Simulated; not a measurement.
# Sn: a faulty run and its cure

Someone meant to compute Sn with r2SCAN, plane waves and PAW and wrote this input.

```yaml
crystal:
  lattice:
    - [-1.59075, 1.59075, 2.91565]
    - [1.59075, -1.59075, 2.91565]
    - [1.59075, 1.59075, -2.91565]
  atoms:
    - { symbol: Sn, position: [0.0, 0.0, 0.0] }
basis:
  ecutwfc: 500
kpoints:
  mp_grid: { grid: [18, 18, 18] }
hamiltonian:
  xc: r2scan
scf:
  occupations: { method: gaussian, width: 0.1 }
output:
  forces: true
  stress: true
  eigenvalues: true
magnetization:
  spin_orbit: true
```

Command:

```bash
dft run input.yaml --threads 1 --pin off --max-ram 2560MiB --backend cpu --events-out ev --progress --plain --runs-dir out
```

The program printed:

```text
Error: inconsistent input (magnetization.spin_orbit, magnetization.noncollinear): true requires noncollinear: true — spin–orbit coupling acts on 2-spinor wavefunctions; set both flags
```

Task: Name the fault and the cure.

Result: The fault is spin-orbit coupling without non-collinear spin. The coupling acts on two-component spinors. The cure is the spin-orbit key removed, as no coupling was intended (to keep it, non-collinear spin must be switched on).

The change to the input:

```diff
-magnetization:
-  spin_orbit: true
```

The mended run converges, with no gap, a pressure of -2.79 GPa.

Time of the mended run: 46 s on 1 thread of Intel(R) Xeon(R) Processor @ 2.50GHz (Skylake/Cascade Lake), on a shared host, peak memory 0.55 GiB.

This form isn't the element's structure at ambient conditions.